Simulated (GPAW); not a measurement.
The system is SnSe2.

```xyz
3
Lattice="3.8110 0.0000 0.0000 -1.9055 3.3004 0.0000 0.0000 0.0000 6.1360" Properties=species:S:1:pos:R:3 pbc="T T T"
Sn    0.0000    0.0000    0.0000
Se    1.9055    1.1001    4.6081
Se    0.0000    2.2003    1.5279
```

* Program: GPAW 26.7.0
* Task: relaxation of cell and atoms
* Functional: PBEsol
* Dispersion: D3
* Potentials or basis: PAW data sets generated in the run's folder for this functional
* Cutoff: 600 eV
* Basis: pw
* k mesh: 6 × 6 × 3
* Occupations: fermi-dirac, width 0.05 eV
* Spin: no spin polarisation

At the start: pressure 1.4 GPa; volume 25.73 Å³/atom.

Q: How do energy, volume and symmetry change on relaxing?

A: Over 12 steps the energy falls by 11.2 meV/atom and the volume is 24.96 Å³/atom (-3.0 %); space group P-3m1 (No. 164, to 0.05 Å).

The path:
| step | energy change (eV) | largest force (eV/Å) | pressure (GPa) | volume (Å³) |
| --- | --- | --- | --- | --- |
| 1 | 0.0000 | 0.5582 | 1.36 | 77.18 |
| 2 | -0.0103 | 0.4346 | 0.81 | 77.42 |
| 3 | -0.0249 | 0.0657 | -0.69 | 78.03 |
| 4 | -0.0256 | 0.0455 | -0.71 | 77.94 |
| 5 | -0.0290 | 0.0270 | -0.44 | 76.97 |
| 6 | -0.0297 | 0.0060 | -0.16 | 76.58 |
| 7 | -0.0300 | 0.0218 | 0.03 | 76.37 |
| 8 | -0.0302 | 0.0386 | 0.13 | 76.24 |
| 9 | -0.0309 | 0.0699 | 0.32 | 75.88 |
| 10 | -0.0319 | 0.0896 | 0.45 | 75.39 |
| 11 | -0.0332 | 0.0739 | 0.40 | 74.94 |
| 12 | -0.0337 | 0.0317 | 0.17 | 74.87 |

Final structure:
```yaml
crystal:
  lattice:
    - [3.80006, 0.00000, 0.00000]
    - [-1.90003, 3.29095, 0.00000]
    - [0.00000, 0.00000, 5.98678]
  atoms:
    - { symbol: Sn, position: [0.00000, 0.00000, 0.00000] }
    - { symbol: Se, position: [0.66667, 0.33333, 0.73653] }
    - { symbol: Se, position: [0.33333, 0.66667, 0.26347] }
```

Caveat: the real-space grid changes only in steps as the cell moves.

The PBEsol+D3 cell relaxation behind this (3 atoms in its input) took 2.6 min (wall time) on one thread of Intel Xeon at 2.8 GHz (Skylake/Cascade Lake). The host was shared with other jobs, which can slow a run.
